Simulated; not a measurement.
## Run on MnAu2 (I4/mmm) — spin–orbit coupling, moments along [001]

Method: DFT, PBE, PAW with the program's default frozen-core files, fully relativistic files with spin-orbit coupling.

Command: `dft run input.yaml --threads 2 --pin off --max-ram 6144MiB --backend cpu --events-out ev --progress --plain --runs-dir out`

```yaml
crystal:
  lattice:
    - [-1.6815, 1.6815, 4.296]
    - [1.6815, -1.6815, 4.296]
    - [1.6815, 1.6815, -4.296]
  atoms:
    - { symbol: Mn, position: [0.0, 0.0, 0.0], spin: 3.8, spin_axis: [0.0, 0.0, 1.0] }
    - { symbol: Au, position: [0.35, 0.35, 0.0] }
    - { symbol: Au, position: [0.65, 0.65, 0.0] }
magnetization:
  noncollinear: true
  spin_orbit: true
kpoints:
  mp_grid: { grid: [13, 13, 13] }
scf:
  occupations: { method: fermi_dirac, width: 0.1 }
  convergence: { dr2_threshold: 1.0e-09 }
  max_iter: 120
  lower_state_search: "off"
hamiltonian:
  xc: pbe
  pseudopotentials: { kind: paw_fr }
output:
  eigenvalues: false
  hubbard: { sites: [{ species: Mn, l: d }, { species: Au, l: d }] }
  write_density: true
  write_potential: true
  elf: true
  volumetric_format: npy
```

Output:

```
settings of this run that can trade accuracy for cost: output.eigenvalues: false. Do not mix this run's numbers with those of runs without the same settings; the input reference describes each key
Engine: dft
Pseudopotentials: kind: paw_fr
Pseudopotential: Mn, paw_fr, valence charge 15, recommended cutoff 420 eV (normal), Mn.paw#standard-fr
Pseudopotential: Au, paw_fr, valence charge 19, recommended cutoff 420 eV (normal), Au.paw#standard-fr
Functional definition: PBE
  parameter kappa = 0.804
  parameter beta = 0.06672455060314922
  exchange = pbe_x(kappa = kappa, mu = beta*pi^2/3)
  correlation = pbe_c(beta = beta)
Crystal: 3 atoms, lattice volume = 48.587 Å³
Basis set: ecut = 420 eV, 963 PW (Γ)
Bands: 64, of which v1, the nominal top of the filled ones, is band 53 counted from 1 (52 counted from 0)
Symmetry: 8 space group operations + 8 with time reversal
Magnetic group: BNS 139.537 (UNI 1197), of the structure as read, at distance tolerance 3.6e-5 Å
k-points: 196 of 2197 (time reversal used)
Projection manifold: j_resolved (fully-relativistic pseudo-atomic orbitals)
Non-local potential: Mn, projectors of the file, l = 0: 3, l = 1: 4, l = 2: 6, l = 3: 2
Non-local potential: Au, projectors of the file, l = 0: 3, l = 1: 4, l = 2: 4, l = 3: 2
PAW form: soft (Blöchl's): semilocal exchange-correlation on the pseudo side does not see the compensation charge
PAW one-centre angular grid: Mn, 590 points (default); XC on 64 Gauss nodes
PAW one-centre angular grid: Au, 590 points (default); XC on 64 Gauss nodes
Initial density: superposition of atomic densities (chi_scale 0.1, normalization cell, long waves kept (reshape's long-wave potential 0.00 eV rms))
Starting moments: Σ|m| = 3.8 μB on 1 of 3 sites
Initial wavefunctions: pseudopotential atomic-orbital guess
Functional: x = pbe(κ = 0.804, μ = 0.2195149727645171), c = pbe(β = 0.06672455060314922)
SCF iter   1: F=—  HF=-30288.647859 eV  |F-HF|=—  |Δ(HF+E_count)|=         —  Δρ=5.65e-1  dr2=2.24e2  dr2_m=1.18e1  ethr=3.10e-3  |M|=6.44e-1 ∫|m|=7.34e-1 μB  |m|>n=0.0e0 m-floor=0.0e0 τ_xc=0.0e0 mc-row=0.0e0  β_m=0.30  ⟨swp⟩=7.2  Hψ=56878  notcnv=0  defer=81
preconditioner: auto → Kerker (q_TF=auto, 2.768 Å⁻¹)  [metal: Δε(μ)=0.002 eV  Ē_g=7.042 eV  σ=0.100 eV  W_gap=0.00  n_scr=14 (ndim 8)  ℏωp=28.7 eV  f_vac=0.000  D(μ)=4.17/eV (n_scr^D=44)]
spin=Noncollinear: Kerker preconditioning applied to the charge; magnetization (m_x, m_y, m_z) channels mix plain (no charge-response kernel on spin).
SCF iter   2: F=—  HF=-30276.430542 eV  |F-HF|=—  |Δ(HF+E_count)|=    1.22e1  Δρ=2.63e-1  dr2=2.43e1  dr2_m=1.86e-1  ethr=3.10e-3  |M|=3.22e0 ∫|m|=3.24e0 μB  |m|>n=0.0e0 m-floor=0.0e0 τ_xc=6.3e-4 mc-row=0.0e0  β_m=1.00  ⟨swp⟩=4.1  Hψ=31090  notcnv=0  defer=269
[...]
SCF iter  13: F=—  HF=-30272.763008 eV  |F-HF|=—  |Δ(HF+E_count)|=   1.12e-4  Δρ=3.08e-5  dr2=6.43e-7  dr2_m=1.79e-8  ethr=9.27e-9  |M|=3.97e0 ∫|m|=4.24e0 μB  |m|>n=0.0e0 m-floor=0.0e0 τ_xc=3.5e-3 mc-row=0.0e0  β_m=0.92  ⟨swp⟩=2.2  Hψ=18473  notcnv=0  defer=187
SCF iter  14: F=—  HF=-30272.763008 eV  |F-HF|=—  |Δ(HF+E_count)|=   4.67e-8  Δρ=6.96e-6  dr2=2.45e-8  dr2_m=5.87e-10  ethr=1.21e-9  |M|=3.97e0 ∫|m|=4.24e0 μB  |m|>n=0.0e0 m-floor=0.0e0 τ_xc=3.5e-3 mc-row=0.0e0  β_m=0.96  ⟨swp⟩=2.0  Hψ=18115  notcnv=0  defer=187
SCF iter  15: F=—  HF=-30272.763008 eV  |F-HF|=—  |Δ(HF+E_count)|=   3.01e-9  Δρ=1.77e-6  dr2=2.88e-9  dr2_m=2.15e-11  ethr=4.63e-11  |M|=3.97e0 ∫|m|=4.24e0 μB  |m|>n=0.0e0 m-floor=0.0e0 τ_xc=3.5e-3 mc-row=0.0e0  β_m=0.98  ⟨swp⟩=2.0  Hψ=18173  notcnv=0  defer=187
SCF iter  16: F=-30272.763008 eV  HF=-30272.763008 eV  |F-HF|=1.89e-10  |Δ(HF+E_count)|=  3.17e-10  Δρ=7.57e-7  dr2=2.52e-10  dr2_m=1.23e-12  ethr=1.89e-12  |M|=3.97e0 ∫|m|=4.24e0 μB  |m|>n=0.0e0 m-floor=0.0e0 τ_xc=3.5e-3 mc-row=0.0e0  ⟨swp⟩=2.9  Hψ=29909  notcnv=0
SCF 1 converged in 16 iterations: F = -30272.763008 eV  dr2 = 2.52e-10
  greatest PAW one-centre occupation: 1.000 electrons in one spin orbital (limit 2), on the Au atom at site 2 (counted from 0), in its partial waves of l = 0
SCF converged after 16 iterations
Magnetization: |M| = 3.9691 μB,  M = (-0.0000, +0.0000, +3.9691) μB
Absolute magnetization: 4.2398 μB (∫|m|, with the PAW one-centre terms)
  site 0: m = (-0.0000, -0.0000, +3.7817) μB, |m| = 3.7817 μB  (R = 1.12 Å)
  site 1: m = (-0.0000, +0.0000, +0.0784) μB, |m| = 0.0784 μB  (R = 1.06 Å)
  site 2: m = (+0.0000, +0.0000, +0.0784) μB, |m| = 0.0784 μB  (R = 1.06 Å)
Free energy (F): -30272.763008 eV
Harris-Foulkes:  -30272.763008 eV  (|F-HF|=1.89e-10)
Internal energy: -30272.731343 eV  (E = F + TS)
E sigma→0 (E₀):  -30272.747175 eV
Entropy (-TS):   -0.031665 eV (-10.555 meV/atom)
Fermi energy:    19.205971 eV
--- Per-component energies (eV) ---
  E_band       = -675.737055
  E_kinetic    = 1511.955408
  E_local      = -5346.642605  (includes V_loc(G=0)·N_el)
  E_nonlocal   = 366.910356
  E_hartree    = 2251.758950
  E_xc         = -570.658775
  E_vxc        = -697.257549  (∫ρ·V_xc dr)
  E_paw        = -20772.337229  (= ΣΔE_a)
  E_vpaw       = -1014.223179  (= ΣTr[D̂ρ^β])
  E_aug_tail   = 0.002575  (compensation charges beyond the density's cutoff)
  E_ewald      = -7713.720024
  E_smearing   = -0.031665  (= −TS)
  E_closure    = 0.000000  (closes the sum)
  Σ components = -30272.763008   (vs F -30272.763008, Δ=0.00e0)
--- Occupation matrices: 3 shells (Löwdin-built; ε = 2.00e-2, provisional) ---
  Mn0 d_3D: site group D4h (4/mmm)
  Mn0 d_3D spinor Tr n = 5.6858  λ = 0.074 0.166 0.186 0.189 0.261 0.932 0.957 0.960 0.971 0.990  [x2-y2 1.00 E3/2g(1.00) | z2 1.00 E1/2g(1.00) | 2× xz 0.50 E1/2g(0.50) | xy 1.00 E3/2g(1.00) | xy 1.00 E3/2g(1.00) | 4× xz 0.25 E1/2g(0.50)]
  Au1 d_5D: site group C4v (4mm)
  Au1 d_5D spinor Tr n = 9.6655  λ = 0.943 0.948 0.949 0.952 0.968 0.968 0.980 0.982 0.982 0.995  [10× z2 0.20 E3/2(0.60)]
  Au2 d_5D: site group C4v (4mm)
  Au2 d_5D spinor Tr n = 9.6655  λ = 0.943 0.948 0.949 0.952 0.968 0.968 0.980 0.982 0.982 0.995  [10× z2 0.20 E3/2(0.60)]
  Tr n, λ and their labels are of the run-group-symmetrised matrices; stabiliser: 16 of 32 elements of G0×{1,Θ} (closed), max defect 3.8e-15 at τ = 4.2e-3
settings of this run that can trade accuracy for cost: output.eigenvalues: false. Do not mix this run's numbers with those of runs without the same settings; the input reference describes each key
```

occupations.tsv:

```
# site	symbol	l	channel	k	occupation	cluster	real_ylm_label	real_ylm_weight	cubic_label	cubic_weight	pseudocubic_irrep	site_irrep	w_site_irrep	cell_site_irrep	w_cell_site_irrep
# site_irrep/w_site_irrep = the cluster's dominant irrep under the shell's site group (Mulliken, in the setting of the per-shell frame z, x; double-valued rows on a spinor block under rep=spin_orbital) and its weight, the cluster's purity; - without a site group
# cell_site_irrep/w_cell_site_irrep = the same under the site's group on the run's cell, the crystal's operations that keep its lattice, with its own per-shell comment where it differs; - as there, and where that group is no smaller or either group is refused
# basis = Löwdin-built
# labels = run-group-symmetrised matrices
# epsilon = 0.02 provisional = true under_converged = false
# stabiliser = 16/32 closed max_defect = 3.7988e-15 tolerance = 0.0042426
# site 0 Mn l=2_3D: orbit=0, site group D4h (4/mmm), |G|=16, z=[0.000000, 0.000000, 1.000000], x=[0.000000, 1.000000, 0.000000], rep=spin_orbital
0	Mn	2_3D	spinor	0	0.074423	0	x2-y2	0.9996	x2-y2	0.9996	-	E3/2g	1.0000	-	-
0	Mn	2_3D	spinor	1	0.165646	1	z2	0.9999	z2	0.9999	-	E1/2g	1.0000	-	-
0	Mn	2_3D	spinor	2	0.185857	2	xz	0.5000	xz	0.5000	-	E1/2g	0.5000	-	-
0	Mn	2_3D	spinor	3	0.188701	2	xz	0.5000	xz	0.5000	-	E1/2g	0.5000	-	-
0	Mn	2_3D	spinor	4	0.261121	3	xy	0.9996	xy	0.9996	-	E3/2g	1.0000	-	-
0	Mn	2_3D	spinor	5	0.931578	4	xy	0.9977	xy	0.9977	-	E3/2g	1.0000	-	-
0	Mn	2_3D	spinor	6	0.957386	5	xz	0.2500	xz	0.2500	-	E1/2g	0.5000	-	-
0	Mn	2_3D	spinor	7	0.960092	5	xz	0.2500	xz	0.2500	-	E1/2g	0.5000	-	-
0	Mn	2_3D	spinor	8	0.970556	5	xz	0.2500	xz	0.2500	-	E1/2g	0.5000	-	-
0	Mn	2_3D	spinor	9	0.990487	5	xz	0.2500	xz	0.2500	-	E1/2g	0.5000	-	-
# Tr n = 5.685847
# site 1 Au l=2_5D: orbit=1, site group C4v (4mm), |G|=8, z=[0.000000, 0.000000, 1.000000], x=[0.000000, 1.000000, 0.000000], rep=spin_orbital
1	Au	2_5D	spinor	0	0.942592	0	z2	0.2000	z2	0.2000	-	E3/2	0.6000	-	-
1	Au	2_5D	spinor	1	0.947671	0	z2	0.2000	z2	0.2000	-	E3/2	0.6000	-	-
1	Au	2_5D	spinor	2	0.948970	0	z2	0.2000	z2	0.2000	-	E3/2	0.6000	-	-
1	Au	2_5D	spinor	3	0.951697	0	z2	0.2000	z2	0.2000	-	E3/2	0.6000	-	-
1	Au	2_5D	spinor	4	0.967713	0	z2	0.2000	z2	0.2000	-	E3/2	0.6000	-	-
1	Au	2_5D	spinor	5	0.967832	0	z2	0.2000	z2	0.2000	-	E3/2	0.6000	-	-
1	Au	2_5D	spinor	6	0.979759	0	z2	0.2000	z2	0.2000	-	E3/2	0.6000	-	-
1	Au	2_5D	spinor	7	0.981954	0	z2	0.2000	z2	0.2000	-	E3/2	0.6000	-	-
1	Au	2_5D	spinor	8	0.982361	0	z2	0.2000	z2	0.2000	-	E3/2	0.6000	-	-
1	Au	2_5D	spinor	9	0.994929	0	z2	0.2000	z2	0.2000	-	E3/2	0.6000	-	-
# Tr n = 9.665478
# site 2 Au l=2_5D: orbit=1, site group C4v (4mm), |G|=8, z=[0.000000, 0.000000, -1.000000], x=[0.000000, -1.000000, 0.000000], rep=spin_orbital
2	Au	2_5D	spinor	0	0.942592	0	z2	0.2000	z2	0.2000	-	E3/2	0.6000	-	-
2	Au	2_5D	spinor	1	0.947671	0	z2	0.2000	z2	0.2000	-	E3/2	0.6000	-	-
2	Au	2_5D	spinor	2	0.948970	0	z2	0.2000	z2	0.2000	-	E3/2	0.6000	-	-
2	Au	2_5D	spinor	3	0.951697	0	z2	0.2000	z2	0.2000	-	E3/2	0.6000	-	-
2	Au	2_5D	spinor	4	0.967713	0	z2	0.2000	z2	0.2000	-	E3/2	0.6000	-	-
2	Au	2_5D	spinor	5	0.967832	0	z2	0.2000	z2	0.2000	-	E3/2	0.6000	-	-
2	Au	2_5D	spinor	6	0.979759	0	z2	0.2000	z2	0.2000	-	E3/2	0.6000	-	-
2	Au	2_5D	spinor	7	0.981954	0	z2	0.2000	z2	0.2000	-	E3/2	0.6000	-	-
2	Au	2_5D	spinor	8	0.982361	0	z2	0.2000	z2	0.2000	-	E3/2	0.6000	-	-
2	Au	2_5D	spinor	9	0.994929	0	z2	0.2000	z2	0.2000	-	E3/2	0.6000	-	-
# Tr n = 9.665478
```

Site moments (μB): Mn1 (0.00, 0.00, 3.78); Au2 (0.00, 0.00, 0.08); Au3 (0.00, 0.00, 0.08). Cell moment 3.97 μB.

The runs typed with the search for lower states off end where their start leads. The magnetic state is the one that this cell and start allow. It needn't be the compound's measured order, which may need a larger cell or be absent.

It took 2.5 min on 2 threads of Arm Neoverse V1 (shared host), peak memory 1.2 GiB.
